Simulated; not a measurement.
## HgBr: all-electron results

```xyz
4
Lattice="-2.3300 2.3300 5.5600 2.3300 -2.3300 5.5600 2.3300 2.3300 -5.5600" Properties=species:S:1:pos:R:3 pbc="T T T"
Hg    0.0000    0.0000    1.2010
Hg    0.0000    0.0000    9.9190
Br    0.0000    0.0000    3.9810
Br    0.0000    0.0000    7.1390
```

Atom numbers follow the list: Hg1, Hg2, Br3, Br4.

The geometry is COD entry 1011070, unchecked; take it as a test cell. It is an old determination, and later ones may differ.

Spin–orbit coupling is left out, though it moves levels of the heavy atoms by tenths of an eV or more.

All numbers are computed: DFT, PBE, all-electron LAPW, scalar-relativistic; DFT, PBE, PAW with the program's default frozen-core files, scalar-relativistic.

For LAPW: a Γ-centred 7×7×7 k mesh, Fermi–Dirac smearing of 0.02 eV, basis error target 1 meV/atom, no spin polarisation. PAW takes a cutoff of 420 eV at this cell. The runs share mesh, smearing and spin set-up. Values come from LAPW unless marked.

```json
{"Pressure at this cell": "3.00 GPa", "Smallest direct gap on the path": "2.07 eV", "Löwdin charges (with 0.30 e of the cell spilling out of the atomic basis, so their sizes and signs hang on that basis)": "Hg1 0.72, Br3 -0.57 e", "Bader charges (from the PAW run)": "Hg1 +0.43, Br3 -0.43 e", "Band gap": "1.44 eV", "Volume per atom": "30.18 Å³"}
```

Predict this quantity. Largest force.

3.600 eV/Å on Hg2.

Give the computed value. Stress xx, yy, zz (compression positive).

0.95, 0.95, 7.08 GPa.

Cost: of two timed runs behind this (inputs of 4 atoms), the shorter took 49 s of wall time and the longer 5.1 min, on one thread (processor not recorded). Launch command: `dft run input.yaml --threads 1 --pin off --max-ram 3072MiB --backend cpu --events-out ev --progress --plain --runs-dir out`. The program was a development build.
